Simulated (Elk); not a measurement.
NdMg₃: Kohn–Sham core eigenvalues

```
CELL_PARAMETERS angstrom
0.00000 3.69455 3.69455
3.69455 0.00000 3.69455
3.69455 3.69455 0.00000
ATOMIC_POSITIONS crystal
Nd 0.00000 0.00000 0.00000
Mg 0.75000 0.75000 0.75000
Mg 0.50000 0.50000 0.50000
Mg 0.25000 0.25000 0.25000
```

Atoms are numbered in the order listed.

Structure from Materials Project entry mp-1787 (possibly hypothetical), not relaxed further.

Where the f shell is localised, expect the real compound to differ from this run without U.

Runs of this kind can end on a higher state of the open shell or of the magnetic order, so this needn't be the ground state of the method.

Method: Elk 11.2.3 with local patches, DFT, PBE, all-electron APW+lo, Dirac cores, scalar-relativistic bands.

The runs use a Γ-centred 8×8×8 k mesh, Fermi–Dirac smearing of 0.0272 eV, R·Kmax = 8 on the mean sphere radius, lmax = 10, spin-polarised from start moments Nd1 up, ending with a cell moment of 3.66 μB; Elk's stock basis has no local orbital for empty d or f shells, so empty levels can lie too high; no run of a second program bears this one out, and levels, gaps and moments can depend on Elk's basis and start.

Levels are Kohn–Sham eigenvalues in eV below the Fermi level. Cores are solved by the Dirac equation on point nuclei, without Breit or QED terms; the bands are scalar-relativistic. These are initial-state values: measured binding energies are usually larger (except deep s levels of the heaviest atoms), while splittings and shifts carry over better.

Nd1 (sphere radius 2.80 bohr, 57.95 e inside): 1s 43361.0, 2s 7008.3, 2p1/2 6629.6, 2p3/2 6109.6, 3s 1519.10, 3p1/2 1357.51, 3p3/2 1253.70, 3d3/2 972.50, 3d5/2 950.06, 4s 300.29, 4p1/2 239.28, 4p3/2 216.70, 4d3/2 116.44, 4d5/2 112.43
Mg2 (sphere radius 2.20 bohr, 10.51 e inside): 1s 1255.14

Task: List the core levels of Mg3.

Result: 1s 1255.10.

Timing: the Elk run behind this (4 atoms in its input) needed 6.1 min of wall time on one thread (processor not recorded).
